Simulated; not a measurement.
**Lattice vibrations of CdTe at Γ at 11 GPa**

Method: DFT PBEsol, scalar-relativistic, plane waves, PAW. Settings: 420 eV plane-wave cutoff, Γ-centred 8×8×8 mesh, fixed occupations. No spin polarisation. Phonons by linear response, acoustic sum rule imposed.

The cell, relaxed at 11 GPa:
```
CELL_PARAMETERS angstrom
0.00000 3.06087 3.06087
3.06087 0.00000 3.06087
3.06087 3.06087 0.00000
ATOMIC_POSITIONS crystal
Cd 0.00000 0.00000 0.00000
Te 0.75000 0.75000 0.75000
```

 The real crystal has changed phase below this pressure. The run warned that the force constants aren't converged on this k mesh, so the frequencies and all that is formed from them are rough.

(1) Is this structure stable against zone-centre distortions?

(2) List the optical modes at Γ (i marks imaginary ones).

Answers

(1) Yes, at Γ: no optical mode is imaginary. Strains and other wave vectors aren't tested by this run.

(2)
```
frequency (meV) degeneracy IR intensity of the level ((D/Å)²/amu)
           23.5           3                                    3.97
```

Cost: 1 run of about 0.64 core-minutes, on AMD EPYC 9R45 (Zen 5) (shared hosts).